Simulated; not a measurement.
Crystal: In2Pt (Damiaoite).

```
CELL_PARAMETERS angstrom
0.00000 3.18200 3.18200
3.18200 0.00000 3.18200
3.18200 3.18200 0.00000
ATOMIC_POSITIONS crystal
Pt 0.00000 0.00000 0.00000
In 0.75000 0.75000 0.75000
In 0.25000 0.25000 0.25000
```

Base run:

| Quantity | Value |
| --- | --- |
| Program | unnamed code |
| Functional | RPBE |
| Potentials or basis | built-in PAW |
| Cutoff | 420 eV (not typed: the program's choice for these potentials) |
| k mesh | 7 × 7 × 7 |
| Occupations | fermi-dirac, width 0.05 eV |
| Spin | no spin polarisation |

Its results: band gap on the k mesh none (metal or under the smearing width); pressure 8.2 GPa.

**Question.** The run is repeated on the same cell with these changes: functional from RPBE to BLYP. What comes out?

**Answer.** Band gap on the k mesh none (metal or under the smearing width); pressure 11.6 GPa.

Caveats: spin-orbit coupling is left out, which moves the levels of the heavy elements; the PAW data sets come from PBE, with cores solved anew for the run's functional, which leaves a small shift of forces and pressure.

Wall times with 3 atoms in the input: BLYP band structure, 5.6 s; RPBE band structure, 5.8 s. They ran on one thread of Intel Xeon at 2.3 GHz. The times give a sense of scale, and aren't a controlled comparison. The hosts were shared with other jobs. The program was a development build.
